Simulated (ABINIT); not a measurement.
HfS2:

```
Hf S
1.0
     3.63966    0.00000    0.00000
    -1.81983    3.15204    0.00000
     0.00000    0.00000    6.05556
Hf S
1 2
Direct
  0.00000 0.00000 0.00000
  0.33333 0.66667 0.23605
  0.66667 0.33333 0.76395
```

The cell is a database's computed one.

Program: ABINIT 10.8.3 (patched build). Alike in all runs: cell as given.

Task: Order these runs on this cell by their band gap on the k mesh, lowest first.
A. level SOGGA; potentials or basis JTH PAW PBE v2.0; spin SOC, no magnetisation; k mesh 8 × 8 × 5; cutoff (eV) 544; smearing fermi-dirac 0.05 eV; fine-grid cutoff 1088.46 eV
B. level revPBE; potentials or basis JTH PAW PBE v2.0; spin SOC, no magnetisation; k mesh 8 × 8 × 5; cutoff (eV) 544; smearing fermi-dirac 0.05 eV; fine-grid cutoff 1088.46 eV
C. level PBE0; potentials or basis SPMS NC PBE v1.0; spin off; k mesh 6 × 6 × 4; cutoff (eV) 490; smearing fixed; most SCF steps 60

Result: A (1.07 eV), B (1.23 eV), C (2.80 eV).

Caveats: spin-orbit coupling is left out, which moves the levels of the heavy elements (some runs).

A k mesh can miss the band edges.

Runs at the PBE level aren't shown here.

Time and hardware: 3 timed runs behind this (inputs of 3 atoms) needed 9.9 to 30 min of wall time each, on 1 to 8 threads or MPI ranks of Arm Neoverse V2 or Intel Xeon 6975P-C (Granite Rapids). The hosts were shared, so the times are rough.
